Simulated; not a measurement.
**SbPdSe from LDA upwards**

The starting cell is an entry of the Crystallography Open Database (2005):

```yaml
crystal:
  lattice:
    - [6.31810, 0.00000, 0.00000]
    - [0.00000, 6.31810, 0.00000]
    - [0.00000, 0.00000, 6.31810]
  atoms:
    - { symbol: Sb, position: [0.12677, 0.12677, 0.12677] }
    - { symbol: Sb, position: [0.37323, 0.87323, 0.62677] }
    - { symbol: Sb, position: [0.62677, 0.37323, 0.87323] }
    - { symbol: Sb, position: [0.87323, 0.62677, 0.37323] }
    - { symbol: Pd, position: [0.25390, 0.74610, 0.24610] }
    - { symbol: Pd, position: [0.24610, 0.25390, 0.74610] }
    - { symbol: Pd, position: [0.75390, 0.75390, 0.75390] }
    - { symbol: Pd, position: [0.74610, 0.24610, 0.25390] }
    - { symbol: Se, position: [0.63232, 0.86768, 0.13232] }
    - { symbol: Se, position: [0.86768, 0.13232, 0.63232] }
    - { symbol: Se, position: [0.13232, 0.63232, 0.86768] }
    - { symbol: Se, position: [0.36768, 0.36768, 0.36768] }
```

Atoms and cell were relaxed at zero pressure with plane-wave PAW DFT (one set of PAW datasets, made under PBE, for all functionals; 420 eV; 5×5×5 Γ-centred mesh, fermi-dirac occupations of width 0.100 eV; no spin polarisation, no spin-orbit coupling, no dispersion correction), keeping the symmetry (P2_13, No. 198).

Task: How do the functionals compare with each other and with the entry?

Result: The relaxed conventional cells:

| functional | a (Å) | volume (Å³/atom) | formation energy (eV/atom) |
| --- | --- | --- | --- |
| LDA | 6.264 | 20.49 | -0.455 |
| PBEsol | 6.314 | 20.98 | -0.444 |
| PBE | 6.424 | 22.10 | -0.409 |
| the entry | 6.318 | 21.02 | – |

LDA gives the smallest volume and PBE the largest, 7.9 % more, the usual order, since LDA overbinds and PBE's gradient terms loosen the lattice. Against the entry's volume: LDA -2.5 %, PBEsol -0.2 %, PBE +5.1 %; PBEsol comes nearest. The formation energies span 0.05 eV an atom, lowest under LDA.

Caveats: each relaxation keeps the start's symmetry, so a distorted cell may lie lower; computed cells are at 0 K with fixed nuclei, while the entry holds thermal expansion, often some tenths of a per cent in volume and more in soft crystals; formation energies are at zero smearing against the elements' usual phases under the same functional, gases as free molecules, uncorrected.

Timing: 4 timed runs behind this (inputs of 12 atoms) needed 68 s to 2.2 min of wall time each, on 4 threads of Arm Neoverse V1. Launch command: `dft run input.yaml --threads 4 --pin off --max-ram 10240MiB --backend cpu --events-out ev --progress --plain --runs-dir out`. The hosts were shared, so the times are rough. The program was a development build.
